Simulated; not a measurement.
MnH2O2 (Pyrochroite):

```
Mn O H
1.0
     3.25000    0.00000    0.00000
    -1.62500    2.81458    0.00000
     0.00000    0.00000    4.48000
Mn O H
1 2 2
Direct
  0.00000 0.00000 0.00000
  0.66667 0.33333 0.77400
  0.33333 0.66667 0.22600
  0.66667 0.33333 0.55400
  0.33333 0.66667 0.44600
```

Base run:

- Program: an electronic-structure code
- Functional: r2SCAN
- Potentials or basis: all-electron LAPW, scalar-relativistic
- Cutoff: 722 eV (chosen from the basis error)
- Basis error allowed: 0.002 eV/atom
- k mesh: 9 × 9 × 6
- Occupations: fermi-dirac, width 0.05 eV
- Spin: collinear spin, ferromagnetic start
- Starting moments: [4.0, 0.0, 0.0, 0.0, 0.0] μB

Its results: pressure 7.0 GPa; net moment 5.00 μB per cell; site moments Mn +3.77; O +0.09; H +0.00 μB; largest force 1.754 eV/Å.

Problem. The run is repeated on the same cell with these changes: functional from r2SCAN to LDA. What comes out?

Solution. Pressure 1.7 GPa; net moment 5.00 μB per cell; site moments Mn +3.67; O +0.10; H +0.00 μB; largest force 0.602 eV/Å.

Caveats: a cell with one magnetic atom can't hold antiferromagnetic order, which such compounds often take; forces of over 1 eV/Å show positions far from the minimum, so gaps and moduli don't describe the material at rest (some runs).

Wall time of the runs with 5 atoms in the input: LDA band structure, 18 s; r2SCAN band structure, 27 s. They ran on 4 threads of Intel Xeon 6975P-C (Granite Rapids). Each time covers all that its run computed. The hosts were shared, so the times are rough. The program was a development build.
